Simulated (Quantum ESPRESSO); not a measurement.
The system is YS.

```
Y S
1.0
     0.00000    2.74365    2.74365
     2.74365    0.00000    2.74365
     2.74365    2.74365    0.00000
Y S
1 1
Cartesian
  2.7437 2.7437 2.7437
  0.0000 0.0000 0.0000
```

- Program: Quantum ESPRESSO 7.5
- Task: single point
- Functional: PBEsol
- Potentials or basis: GBRV 1.5 PBEsol
- Cutoff: 612 eV
- Density cutoff: 4898 eV
- k mesh: 8 × 8 × 8
- Occupations: fermi-dirac, width 0.05 eV
- Spin: no spin polarisation

On this cell: pressure -1.5 GPa; largest force zero by symmetry; band gap on the k mesh none (metal or under the smearing width).

The same run follows on a disturbed copy (atoms moved at random, drawn with an rms of 0.05 Å):

```xyz
2
Lattice="0.0000 2.7437 2.7437 2.7437 0.0000 2.7437 2.7437 2.7437 0.0000" Properties=species:S:1:pos:R:3 pbc="T T T"
Y     2.7196    2.7114    2.7405
S     0.0395   -0.0153    0.0007
```

Problem. What changes?

Solution. The energy (extrapolated to zero smearing) moves by +8.1 meV/atom; pressure -1.3 GPa; largest force 0.486 eV/Å; band gap on the k mesh none (metal or under the smearing width).

Forces in eV/Å, atoms in the order of the input:
```
Y    0.469  0.123  0.028
S   -0.469 -0.123 -0.028
```

Stress tensor (GPa, compression positive):
```
-0.95 -0.03 -0.01
-0.03 -1.49  0.00
-0.01  0.00 -1.53
```

Of two timed runs behind this (PBEsol single point; inputs of 2 atoms), the shorter took 12 s of wall time and the longer 39 s, on 2 MPI ranks of Arm Neoverse V2. Launch command of the longer: `OMP_NUM_THREADS=1 mpirun -n 2 pw.x -nk 2 -in pw.in > pw.out`. The hosts were shared with other jobs.
